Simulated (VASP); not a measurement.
# GaCuSe2 (I4_1/amd) in VASP: reference runs

Aim: a first look at GaCuSe2 with PBE, on the cell as given, and energy against volume gives the equilibrium volume and stiffness.

All numbers are computed with VASP 6.6.1; they aren't measurements. Logs are shortened: lines on timing, memory, paths and dates and some standing lists are left out, and cuts for length are marked.

## (1) Starting point

It takes space group I4_1/amd (No. 141, tetragonal). Conventional cell: a = 5.302 Å, b = 5.302 Å, c = 10.679 Å, α = 90.00°, β = 90.00°, γ = 90.00°. Se (site symmetry 2mm) is surrounded by 3 Ga at 2.65 to 2.67 Å and 3 Cu at 2.65 to 2.67 Å. Ga (site symmetry -4m2) is surrounded by 6 Se at 2.65 to 2.67 Å. Cu (site symmetry -4m2) has 6 Se at 2.65 to 2.67 Å as nearest neighbours.

Measurements of this composition are mostly on another form, of space group No. 122.

## (2) Single point, PBE

Input file INCAR:

```
SYSTEM = GaCuSe2
PREC     = Accurate       ! precision mode
ENCUT    = 520            ! plane-wave cutoff, eV
EDIFF    = 1E-7           ! SCF threshold, eV
ISMEAR   = -1             ! smearing method
SIGMA    = 0.05           ! smearing width, eV
LREAL    = .False.        ! projectors in reciprocal space
LASPH    = .True.         ! aspherical terms in the spheres
NELM     = 100            ! most SCF steps
ALGO     = Normal         ! electronic algorithm
ISIF     = 2              ! what is computed and relaxed
LWAVE    = .False.        ! write WAVECAR
LCHARG   = .False.        ! write CHGCAR
GGA      = PE             ! functional
NBANDS   = 46             ! bands
```

Input file KPOINTS:

```
regular mesh
0
Gamma
  7 7 7
  0 0 0
```

Input file POSCAR:

```
GaCuSe2
1.0
   -2.6508210000      2.6508210000      5.3393730000
    2.6508210000     -2.6508210000      5.3393730000
    2.6508210000      2.6508210000     -5.3393730000
Se Ga Cu
4 2 2
Direct
    0.4997370000      0.9997370000      0.5000000000
    0.0002630000      0.5002630000      0.5000000000
    0.2502630000      0.2502630000      0.0000000000
    0.7497370000      0.7497370000      0.0000000000
    0.7500000000      0.2500000000      0.5000000000
    0.0000000000      0.0000000000      0.0000000000
    0.5000000000      0.5000000000      0.0000000000
    0.2500000000      0.7500000000      0.5000000000
```

Potentials or basis: VASP PAW PBE potentials, release 64 (Se, Ga_d, Cu).

Command:

```
$ cat potpaw_PBE.64/Se/POTCAR potpaw_PBE.64/Ga_d/POTCAR potpaw_PBE.64/Cu/POTCAR > POTCAR
$ mpirun -np 1 vasp_std > vasp.out
```

OUTCAR:

```text
SYSTEM = GaCuSe2
   PREC = Accurate
   ENCUT = 520
   EDIFF = 1E-7
   ISMEAR = -1
   LREAL = .False.
   LASPH = .True.
   NELM = 100
   ISIF = 2
   GGA = PE

 ion  position               nearest neighbor table
   1  0.500  1.000  0.500-   6 2.65   7 2.65   6 2.65   7 2.65   8 2.67   5 2.67
   2  0.000  0.500  0.500-   6 2.65   7 2.65   6 2.65   7 2.65   8 2.67   5 2.67
   3  0.250  0.250  0.000-   5 2.65   8 2.65   8 2.65   5 2.65   7 2.67   6 2.67
   4  0.750  0.750  0.000-   8 2.65   5 2.65   5 2.65   8 2.65   7 2.67   6 2.67
   5  0.750  0.250  0.500-   3 2.65   4 2.65   3 2.65   4 2.65   2 2.67   1 2.67
   6  0.000  0.000  0.000-   2 2.65   1 2.65   2 2.65   1 2.65   3 2.67   4 2.67
   7  0.500  0.500  0.000-   2 2.65   1 2.65   2 2.65   1 2.65   3 2.67   4 2.67
   8  0.250  0.750  0.500-   3 2.65   4 2.65   3 2.65   4 2.65   2 2.67   1 2.67

  LATTYP: Found a body centered tetragonal cell.
 ALAT       =     5.3016420000
 C/A-ratio  =     2.0142337034

  Lattice vectors:

 A1 = (  -2.6508210000,   2.6508210000,   5.3393730000)
 A2 = (   2.6508210000,  -2.6508210000,   5.3393730000)
 A3 = (   2.6508210000,   2.6508210000,  -5.3393730000)

Analysis of symmetry for initial positions (statically):
=====================================================================
 Subroutine PRICEL returns:
 Original cell was already a primitive cell.

 Routine SETGRP: Setting up the symmetry group for a
 body centered tetragonal supercell.

 Subroutine GETGRP returns: Found 16 space group operations
 (whereof  8 operations were pure point group operations)
 out of a pool of 16 trial point group operations.

The static configuration has the point symmetry D_2d.
 The point group associated with its full space group is D_4h.

Analysis of symmetry for dynamics (positions and initial velocities):
=====================================================================
 Subroutine PRICEL returns:
 Original cell was already a primitive cell.

 Routine SETGRP: Setting up the symmetry group for a
 body centered tetragonal supercell.

 Subroutine GETGRP returns: Found 16 space group operations
 (whereof  8 operations were pure point group operations)
 out of a pool of 16 trial point group operations.

The dynamic configuration has the point symmetry D_2d.
 The point group associated with its full space group is D_4h.

 Subroutine INISYM returns: Found 16 space group operations
 (whereof  8 operations are pure point group operations),
 and found     1 'primitive' translations

----------------------------------------------------------------------------------------

                                     Primitive cell

  volume of cell :     150.0759

  direct lattice vectors                    reciprocal lattice vectors
    -2.650821000  2.650821000  5.339373000     0.000000000  0.188620808  0.093643954
     2.650821000 -2.650821000  5.339373000     0.188620808  0.000000000  0.093643954
     2.650821000  2.650821000 -5.339373000     0.188620808  0.188620808  0.000000000

  length of vectors
     6.524002451  6.524002451  6.524002451     0.210587273  0.210587273  0.266750105

  position of ions in fractional coordinates (direct lattice)
     0.499737000  0.999737000  0.500000000
     0.000263000  0.500263000  0.500000000
     0.250263000  0.250263000  0.000000000
     0.749737000  0.749737000  0.000000000
     0.750000000  0.250000000  0.500000000
     0.000000000  0.000000000  0.000000000
     0.500000000  0.500000000  0.000000000
     0.250000000  0.750000000  0.500000000

  ion indices of the primitive-cell ions
   primitive index   ion index
                 1           1
                 2           2
                 3           3
                 4           4
                 5           5
                 6           6
                 7           7
                 8           8

----------------------------------------------------------------------------------------

 KPOINTS: regular mesh

Automatic generation of k-mesh.
 Grid dimensions read from file:
 generate k-points for:    7    7    7

 Generating k-lattice:

  Cartesian coordinates                     Fractional coordinates (reciprocal lattice)
     0.000000000  0.026945830  0.013377708     0.142857143 -0.000000000  0.000000000
     0.026945830  0.000000000  0.013377708    -0.000000000  0.142857143  0.000000000
     0.026945830  0.026945830  0.000000000     0.000000000  0.000000000  0.142857143

  Length of vectors
     0.030083896  0.030083896  0.038107158

  Shift w.r.t. Gamma in fractional coordinates (k-lattice)
     0.000000000  0.000000000  0.000000000

 Subroutine IBZKPT returns following result:
 ===========================================

 Found     40 irreducible k-points:

 Following reciprocal coordinates:
            Coordinates               Weight
  0.000000  0.000000  0.000000      1.000000
  0.142857  0.000000  0.000000      8.000000
  0.285714  0.000000  0.000000      8.000000
[... 50 lines left out ...]
   GGA     = PE    functional components
   LHFCALC =     F    Hartree Fock is set to
   AEXX    =    0.0000 exact exchange contribution
   IVDW    =     0    specifies the selected vdW correction
   LEPSILON=     F    determine dielectric tensor
   LRPA    =     F    only Hartree local field effects (RPA)
 non-spin polarized calculation
  energy-cutoff  :      520.00
  volume of cell :      150.08
 maximum number of plane-waves:      4060
 NGX is ok and might be reduce to    50
   NGX = 25   NGY = 25   NGZ = 25

 number of electron      71.9999977 magnetization

 Free energy of the ion-electron system (eV)
  ---------------------------------------------------
  ext. energy  EPLUGINS =         0.00000000
  ---------------------------------------------------
  free energy    TOTEN  =       -29.26263151 eV

  energy without entropy =      -29.23987503  energy(sigma->0) =      -29.25125327

 E-fermi :   5.1807     XC(G=0): -10.6525

 val. band max:        5.1724160652   @ k =   0.0000   0.0000   0.0000
 cond. band min:       5.2024123149   @ k =  -0.2857   0.4286   0.1429
 fundamental gap:      0.0299962497
 Fermi energy:         5.1806550926

 k-point     1 :       0.0000    0.0000    0.0000
  band No.  band energies     occupation
      1      -9.9310      2.00000
      2      -9.9058      2.00000
      3      -9.8959      2.00000
      4      -9.7434      2.00000
      5      -9.7289      2.00000
      6      -9.7219      2.00000
[... 38 lines left out ...]
     45      12.4731      0.00000
     46      12.7783      0.00000

 k-point     2 :       0.1429    0.0000    0.0000
  band No.  band energies     occupation
      1      -9.9306      2.00000
      2      -9.8936      2.00000
      3      -9.8847      2.00000
      4      -9.7444      2.00000
      5      -9.7294      2.00000
      6      -9.7220      2.00000
[... 38 lines left out ...]
     45      12.1603      0.00000
     46      12.5258      0.00000

 k-point     3 :       0.2857    0.0000    0.0000
  band No.  band energies     occupation
      1      -9.9294      2.00000
      2      -9.8823      2.00000
      3      -9.8427      2.00000
      4      -9.7499      2.00000
      5      -9.7300      2.00000
      6      -9.7239      2.00000
[... 38 lines left out ...]
     45      11.4469      0.00000
     46      11.4845      0.00000

 k-point     4 :       0.4286    0.0000   -0.0000
  band No.  band energies     occupation
      1      -9.9289      2.00000
      2      -9.8744      2.00000
      3      -9.7975      2.00000
      4      -9.7646      2.00000
      5      -9.7293      2.00000
      6      -9.7269      2.00000
[... 920 lines left out ...]
     45      11.3644      0.00000
     46      11.4367      0.00000

 k-point    23 :      -0.1429    0.2857    0.1429
  band No.  band energies     occupation
      1      -9.9258      2.00000
      2      -9.8732      2.00000
      3      -9.8001      2.00000
      4      -9.7665      2.00000
      5      -9.7312      2.00000
      6      -9.7233      2.00000
[... 38 lines left out ...]
     45      11.2476      0.00000
     46      12.0444      0.00000

 k-point    24 :      -0.4286    0.4286    0.1429
  band No.  band energies     occupation
      1      -9.8744      2.00000
      2      -9.8444      2.00000
      3      -9.7796      2.00000
      4      -9.7763      2.00000
      5      -9.7305      2.00000
      6      -9.7274      2.00000
[... 38 lines left out ...]
     45      10.7870      0.00000
     46      11.0676      0.00000

 [... further k-points ...]

------------------------ aborting loop because EDIFF is reached ----------------------------------------

  FORCE on cell =-STRESS in cart. coord.  units (eV):
  Direction    XX          YY          ZZ          XY          YZ          ZX
  --------------------------------------------------------------------------------------
  -------------------------------------------------------------------------------------
  Total        0.0899757      0.0899757      0.2352490      0.0000000     -0.0000000      0.0000000
  in kB        0.9605609      0.9605609      2.5114663      0.0000000     -0.0000000      0.0000000
  external PRESSURE =       1.4775294 kB  Pullay stress =       0.0000000 kB

 VOLUME and BASIS-vectors are now :
 -----------------------------------------------------------------------------
  energy-cutoff  :      520.00
  volume of cell :      150.08
      direct lattice vectors                 reciprocal lattice vectors
    -2.650821000  2.650821000  5.339373000     0.000000000  0.188620808  0.093643954
     2.650821000 -2.650821000  5.339373000     0.188620808  0.000000000  0.093643954
     2.650821000  2.650821000 -5.339373000     0.188620808  0.188620808  0.000000000

 POSITION                                       TOTAL-FORCE (eV/Angst)
 -----------------------------------------------------------------------------------
      2.65082      0.00000      5.33656        -0.000000     -0.000000     -0.041269
      2.65082      0.00000      0.00281         0.000000      0.000000      0.041269
      0.00000      0.00000      2.67250        -0.000000     -0.000000      0.041269
      0.00000      0.00000      8.00625        -0.000000     -0.000000     -0.041269
      0.00000      2.65082      2.66969         0.000000      0.000000      0.000000
      0.00000      0.00000      0.00000         0.000000      0.000000     -0.000000
      0.00000      0.00000      5.33937         0.000000      0.000000     -0.000000
      2.65082      0.00000      2.66969         0.000000      0.000000      0.000000
 -----------------------------------------------------------------------------------
    total drift:                               -0.000000      0.000000     -0.000000

  FREE ENERGIE OF THE ION-ELECTRON SYSTEM (eV)
  ---------------------------------------------------
  free  energy   TOTEN  =       -29.2626315131 eV

  energy  without entropy=      -29.2398750265  energy(sigma->0) =      -29.25125327
```

Run time: 7 min. Hardware: 1 thread of Intel Xeon Platinum 8488C (Sapphire Rapids), shared host; peak memory 0.49 GiB.

What came out:

```yaml
Free_energy: -29.2626 eV
Pressure: 0.1 GPa
Largest_force: 0.041 eV/Å
Band_gap_on_the_k_mesh: none (metal or under the smearing width)
```

Forces in eV/Å, atoms in the order of the input:
```
Se   0.000  0.000 -0.041
Se   0.000  0.000  0.041
Se   0.000  0.000  0.041
Se   0.000  0.000 -0.041
Ga   0.000  0.000  0.000
Ga   0.000  0.000  0.000
Cu   0.000  0.000  0.000
Cu   0.000  0.000  0.000
```

Levels at points of the mesh, in eV from the Fermi level:
| k point | band 33 | band 34 | band 35 | band 36 | band 37 | band 38 | band 39 | band 40 |
| --- | --- | --- | --- | --- | --- | --- | --- | --- |
| (0.00, 0.00, 0.00) | -1.98 | -0.97 | -0.96 | -0.96 | -0.91 | -0.01 | 2.99 | 3.10 |

Caveat: the run has no spin polarisation.

## (3) Equation of state, PBE, 17.63 Å³/atom (volume scaled by 0.94)

Input file INCAR:

```
ALGO = Normal
EDIFF = 1E-7
ENCUT = 520
GGA = PE
ISIF = 2
ISMEAR = -1
LASPH = True
LCHARG = False
LREAL = False
LWAVE = False
NBANDS = 46
NELM = 60
PREC = Accurate
SIGMA = 0.05
```

Input file KPOINTS:

```
k-points
0
Gamma
  7 7 7
```

POSCAR: that of step 2 with these lines changed.

```diff
@@ -2,5 +2,5 @@
 1.0
-   -2.6508210000      2.6508210000      5.3393730000
-    2.6508210000     -2.6508210000      5.3393730000
-    2.6508210000      2.6508210000     -5.3393730000
+   -2.5967074283      2.5967074283      5.2303756201
+    2.5967074283     -2.5967074283      5.2303756201
+    2.5967074283      2.5967074283     -5.2303756201
 Se Ga Cu
```

Potentials or basis: VASP PAW PBE potentials, release 64 (Se, Ga_d, Cu).

Command:

```
$ cat potpaw_PBE.64/Se/POTCAR potpaw_PBE.64/Ga_d/POTCAR potpaw_PBE.64/Cu/POTCAR > POTCAR
$ mpirun -np 1 vasp_std > vasp.out
```

Wall time 9.8 min (1 thread of Intel Xeon Platinum 8488C (Sapphire Rapids), shared host); peak memory 0.46 GiB.

Results (log left out):

```
Free energy            : -29.1111 eV
Pressure               : 5.5 GPa
Largest force          : 0.081 eV/Å
Band gap on the k mesh : none (metal or under the smearing width)
```

Caveat: the run has no spin polarisation.

## (4) Equation of state, PBE, 18.01 Å³/atom (volume scaled by 0.96)

Input file INCAR:

```
SYSTEM = GaCuSe2
PREC = Accurate
ENCUT = 520
EDIFF = 1E-7
ISMEAR = -1
SIGMA = 0.05
LREAL = .FALSE.
LASPH = .TRUE.
NELM = 60
ALGO = Normal
ISIF = 2
LWAVE = .FALSE.
LCHARG = .FALSE.
GGA = PE
NBANDS = 46
```

Input file KPOINTS:

```
Automatic mesh
0
G
  7 7 7
  0 0 0
```

POSCAR: that of step 3 with these lines changed.

```diff
@@ -2,5 +2,5 @@
 1.0
-   -2.5967074283      2.5967074283      5.2303756201
-    2.5967074283     -2.5967074283      5.2303756201
-    2.5967074283      2.5967074283     -5.2303756201
+   -2.6149947028      2.6149947028      5.2672104648
+    2.6149947028     -2.6149947028      5.2672104648
+    2.6149947028      2.6149947028     -5.2672104648
 Se Ga Cu
```

Command:

```
$ cat potpaw_PBE.64/Se/POTCAR potpaw_PBE.64/Ga_d/POTCAR potpaw_PBE.64/Cu/POTCAR > POTCAR
$ mpirun -np 1 vasp_std > vasp.out
```

Wall time 8.8 min (1 thread of Intel Xeon Platinum 8488C (Sapphire Rapids), shared host); peak memory 0.46 GiB.

It converged, with:

- Free energy: -29.1959 eV
- Pressure: 3.5 GPa
- Largest force: 0.066 eV/Å
- Band gap on the k mesh: none (metal or under the smearing width)

Caveat: the run has no spin polarisation.

## (5) Equation of state, PBE, 18.38 Å³/atom (volume scaled by 0.98)

Input file INCAR:

```
ALGO = Normal ; EDIFF = 1E-7
ENCUT = 520 ; GGA = PE
ISIF = 2 ; ISMEAR = -1
LASPH = T ; LCHARG = F
LREAL = F ; LWAVE = F
NBANDS = 46 ; NELM = 80
PREC = Accurate ; SIGMA = 0.05
```

Input file KPOINTS:

```
k-points
0
Gamma
  7 7 7
```

POSCAR: that of step 4 with these lines changed.

```diff
@@ -2,5 +2,5 @@
 1.0
-   -2.6149947028      2.6149947028      5.2672104648
-    2.6149947028     -2.6149947028      5.2672104648
-    2.6149947028      2.6149947028     -5.2672104648
+   -2.6330297190      2.6330297190      5.3035372021
+    2.6330297190     -2.6330297190      5.3035372021
+    2.6330297190      2.6330297190     -5.3035372021
 Se Ga Cu
```

Command:

```
$ cat potpaw_PBE.64/Se/POTCAR potpaw_PBE.64/Ga_d/POTCAR potpaw_PBE.64/Cu/POTCAR > POTCAR
$ mpirun -np 1 vasp_std > vasp.out
```

Wall time 8.6 min (1 thread of Intel Xeon Platinum 8488C (Sapphire Rapids), shared host); peak memory 0.47 GiB.

Results (log left out):

| Item | Value |
| --- | --- |
| Free energy | -29.2451 eV |
| Pressure | 1.7 GPa |
| Largest force | 0.053 eV/Å |
| Band gap on the k mesh | none (metal or under the smearing width) |

Caveat: the run has no spin polarisation.

## (6) Equation of state, PBE, 19.13 Å³/atom (volume scaled by 1.02)

Input file INCAR:

```
PREC = Accurate ; ENCUT = 520
EDIFF = 1E-7 ; ISMEAR = -1
SIGMA = 0.05 ; LREAL = False
LASPH = True ; NELM = 100
ALGO = Normal ; ISIF = 2
LWAVE = False ; LCHARG = False
GGA = PE ; NBANDS = 46
```

Input file KPOINTS:

```
Automatic mesh
0
Gamma
  7 7 7
```

POSCAR: that of step 5 with these lines changed.

```diff
@@ -2,5 +2,5 @@
 1.0
-   -2.6330297190      2.6330297190      5.3035372021
-    2.6330297190     -2.6330297190      5.3035372021
-    2.6330297190      2.6330297190     -5.3035372021
+   -2.6683766176      2.6683766176      5.3747341166
+    2.6683766176     -2.6683766176      5.3747341166
+    2.6683766176      2.6683766176     -5.3747341166
 Se Ga Cu
```

Potentials or basis: VASP PAW PBE potentials, release 64 (Se, Ga_d, Cu).

Command:

```
$ cat potpaw_PBE.64/Se/POTCAR potpaw_PBE.64/Ga_d/POTCAR potpaw_PBE.64/Cu/POTCAR > POTCAR
$ mpirun -np 1 vasp_std > vasp.out
```

Wall time 7.4 min (1 thread of Intel Xeon Platinum 8488C (Sapphire Rapids), shared host); peak memory 0.5 GiB.

Results (log left out):

```yaml
Free_energy: -29.2521 eV
Pressure: -1.3 GPa
Largest_force: 0.031 eV/Å
Band_gap_on_the_k_mesh: none (metal or under the smearing width)
```

Caveat: the run has no spin polarisation.

## (7) Equation of state, PBE, 19.51 Å³/atom (volume scaled by 1.04)

Input file INCAR:

```
PREC     = Accurate       # precision mode
ENCUT    = 520            # plane-wave cutoff, eV
EDIFF    = 1E-7           # SCF threshold, eV
ISMEAR   = -1             # smearing method
SIGMA    = 0.05           # smearing width, eV
LREAL    = F              # projectors in reciprocal space
LASPH    = T              # aspherical terms in the spheres
NELM     = 60             # most SCF steps
ALGO     = Normal         # electronic algorithm
ISIF     = 2              # what is computed and relaxed
LWAVE    = F              # write WAVECAR
LCHARG   = F              # write CHGCAR
GGA      = PE             # functional
NBANDS   = 46             # bands
```

Input file KPOINTS:

```
regular mesh
0
Gamma
  7 7 7
```

POSCAR: that of step 6 with these lines changed.

```diff
@@ -2,5 +2,5 @@
 1.0
-   -2.6683766176      2.6683766176      5.3747341166
-    2.6683766176     -2.6683766176      5.3747341166
-    2.6683766176      2.6683766176     -5.3747341166
+   -2.6857042240      2.6857042240      5.4096359655
+    2.6857042240     -2.6857042240      5.4096359655
+    2.6857042240      2.6857042240     -5.4096359655
 Se Ga Cu
```

Command:

```
$ cat potpaw_PBE.64/Se/POTCAR potpaw_PBE.64/Ga_d/POTCAR potpaw_PBE.64/Cu/POTCAR > POTCAR
$ mpirun -np 1 vasp_std > vasp.out
```

It took 12 min on 1 thread of Intel Xeon Platinum 8488C (Sapphire Rapids), shared host; peak memory 0.5 GiB.

Results (log left out):

```yaml
Free_energy: -29.2166 eV
Pressure: -2.5 GPa
Largest_force: 0.021 eV/Å
Band_gap_on_the_k_mesh: none (metal or under the smearing width)
```

Caveat: the run has no spin polarisation.

## (8) Equation of state, PBE

No new run: the results of the series are fitted here.

Results:

```yaml
Equilibrium_volume: 18.80 Å³/atom
Bulk_modulus_at_fixed_shape_and_positions: 74 GPa
Pressure_derivative_of_the_bulk_modulus: 4.9
```

Energy against volume, from the lowest point:
| volume (Å³/atom) | energy (meV/atom) |
| --- | --- |
| 17.634 | 18.94 |
| 18.009 | 8.34 |
| 18.384 | 2.19 |
| 18.759 | 0.00 |
| 19.135 | 1.31 |
| 19.510 | 5.76 |

Caveat: the cell was scaled at fixed shape and fractional positions, which overstates the stiffness of a crystal with free parameters, most of all of layers and chains; the run has no spin polarisation.
